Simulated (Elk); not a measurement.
# Core levels of Pd

```
Pd
1.0
     2.78367    0.00000    0.00000
    -1.39183    2.41072    0.00000
     0.00000    0.00000    4.62889
Pd
2
Direct
  0.66667 0.33333 0.75000
  0.33333 0.66667 0.25000
```

Atom numbers follow the list: Pd1, Pd2.

Structure from Materials Project entry mp-2646997 (possibly hypothetical), not relaxed further.

Runs of this kind can end on a higher state of the open shell or of the magnetic order, so this needn't be the ground state of the method.

Level of theory: Elk 11.2.3 with local patches, DFT, PBE, all-electron APW+lo, Dirac cores, scalar-relativistic bands.

The runs use a Γ-centred 12×12×6 k mesh, Fermi–Dirac smearing of 0.0272 eV, R·Kmax = 8 on the mean sphere radius, lmax = 10, spin-polarised from start moments Pd1 up, Pd2 up, ending with a cell moment of 0.87 μB; no run of a second program bears this one out, and levels, gaps and moments can depend on Elk's basis and start.

Levels are Kohn–Sham eigenvalues in eV below the Fermi level. Cores are solved by the Dirac equation on point nuclei, without Breit or QED terms; the bands are scalar-relativistic. These are initial-state values: measured binding energies are usually larger (except deep s levels of the heaviest atoms), while splittings and shifts carry over better.

List the core levels of Pd1.

1s 24152.0, 2s 3524.7, 2p1/2 3269.2, 2p3/2 3109.8, 3s 634.63, 3p1/2 533.82, 3p3/2 506.03, 3d3/2 327.61, 3d5/2 322.07.

What are the spin–orbit splittings of the core shells of Pd1?

2p 159.4 eV, 3p 27.8 eV, 3d 5.5 eV.

Time and hardware: the Elk run behind this (2 atoms in its input) took 5.1 min of wall time on one thread of Arm Neoverse N1. Command: `OMP_NUM_THREADS=1 elk`. The host was shared with other jobs.
